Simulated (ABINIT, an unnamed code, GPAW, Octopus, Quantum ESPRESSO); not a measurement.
**One calculation of TePtSe, 5 ways**

```
CELL_PARAMETERS angstrom
3.90767 0.00000 0.00000
-1.95383 3.38414 0.00000
0.00000 0.00000 5.34241
ATOMIC_POSITIONS crystal
Pt 0.33333 0.66667 0.99249
Te 0.00000 0.00000 0.25261
Se 0.66667 0.33333 0.75490
```

The cell comes from a database or a generator and needn't be the stable form of this composition.

Alike in all runs: task single point; functional PBEsol; k mesh 8 × 8 × 5; occupations fermi-dirac, width 0.05 eV; no spin polarisation; no spin-orbit coupling. Pressure is positive in compression and, in plane waves, holds the error of the finite cutoff.

```json
{"program and potentials": "ABINIT, PseudoDojo NC SR PBEsol v0.4.1 standard", "plane-wave cutoff (eV)": "1170", "notes": "16.67 valence electrons an atom on average", "pressure (GPa)": "-2.21", "largest force (eV/Å)": "0.181"}
{"program and potentials": "unnamed code, all-electron LAPW, scalar-relativistic", "plane-wave cutoff (eV)": "-", "notes": "-", "pressure (GPa)": "-2.40", "largest force (eV/Å)": "0.108"}
{"program and potentials": "Quantum ESPRESSO, GBRV 1.5 PBEsol", "plane-wave cutoff (eV)": "612", "notes": "9.33 valence electrons an atom on average", "pressure (GPa)": "-1.91", "largest force (eV/Å)": "0.335"}
{"program and potentials": "GPAW, PAW data sets generated for this functional", "plane-wave cutoff (eV)": "600", "notes": "9.33 valence electrons an atom on average", "pressure (GPa)": "-2.80", "largest force (eV/Å)": "0.091"}
{"program and potentials": "Octopus, pseudodojo_pbesol (PseudoDojo 0.4, PBEsol)", "plane-wave cutoff (eV)": "-", "notes": "16.67 valence electrons an atom on average", "pressure (GPa)": "-", "largest force (eV/Å)": "0.173"}
```

Force on atom 1 (Pt), eV/Å:

```tsv
program and potentials	x	y	z
ABINIT, PseudoDojo NC SR PBEsol v0.4.1 standard	0.000	0.000	-0.181
unnamed code, all-electron LAPW, scalar-relativistic	0.000	0.000	-0.101
Quantum ESPRESSO, GBRV 1.5 PBEsol	0.000	0.000	-0.335
GPAW, PAW data sets generated for this functional	0.000	0.000	-0.020
Octopus, pseudodojo_pbesol (PseudoDojo 0.4, PBEsol)	0.000	0.000	-0.173
```

The pressure spans -2.80 (GPAW, PAW data sets generated for this functional) to -1.91 GPa (Quantum ESPRESSO, GBRV 1.5 PBEsol), with all-electron results at -2.40.

The functional is the same throughout but for its coding, so the spread measures potentials, basis and numerics; runs on potential files found faulty are left out.

Every computed pressure is negative, so the cell is stretched for this functional and would tend to contract. The scalar pressure cannot tell whether the strain lies within the layers or between them. Threefold symmetry cancels the in-plane force on Pt, but with Te on one side and Se on the other no inversion centre fixes its height. All five runs push Pt towards the Se side, which suggests that the Pt–Se bonds are too long in this geometry, as Se has the smaller covalent radius.

The direction of this force is firmer than its size, which runs from 0.020 to 0.335 eV/Å. ABINIT and Octopus, which share a pseudopotential family, nearly agree with each other yet both exceed the all-electron value, so the potentials probably matter more here than the basis. In the all-electron and GPAW runs the largest force falls on a chalcogen instead of Pt, so the internal relaxation pattern is less certain than the tendency to contract.

Wall times with 3 atoms in the input: PBEsol single point in the unnamed code, 40 s on 2 threads. The hosts were shared with other jobs. The unnamed code was a development build. Quantum ESPRESSO was version 7.5.
